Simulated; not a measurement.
# Two states of GdNi

```
Gd Ni
1.0
     1.86818    5.12538    0.00000
     1.86818   -5.12538    0.00000
     0.00000    0.00000   -4.17447
Gd Ni
2 2
Direct
  0.14000 0.86000 0.75000
  0.86000 0.14000 0.25000
  0.42800 0.57200 0.75000
  0.57200 0.42800 0.25000
```

Method: PBE, with U_eff = 5.72 eV on Gd f, U_eff = 2.49 eV on Ni d (all-electron-ortho-atomic projectors); PAW, plane waves to 420 eV, 5×5×4 (shifted by 0.5, 0.5, 0 steps) mesh, methfessel-paxton occupations (width 0.013 eV), atoms fixed.

State A: Gd1 up, Gd2 down (collinear spin). State B: Gd1 up, Gd2 up (collinear spin).

**Question.** Which state is lower, and how do they differ?

**Answer.** State B is lower by 15.2 meV an atom at zero smearing.

| state | free energy (meV/atom) | largest moment in a small sphere (μB) | net moment (μB/cell) | gap on mesh (eV) | pressure (GPa) | largest force (eV/Å) |
| --- | --- | --- | --- | --- | --- | --- |
| A | 15.2 | 7.06 | 0.00 | metal | 3.9 | 0.17 |
| B | 0.0 | 7.15 | 14.92 | metal | 4.0 | 0.05 |

Origin: a database entry at a rescaled volume. Caveats: the k mesh is coarse if the cell is a metal.

Run times: of two timed runs behind this (inputs of 4 atoms), the shorter needed 44 s of wall time and the longer 45 s, on one thread (processor not recorded). The program was a development build.
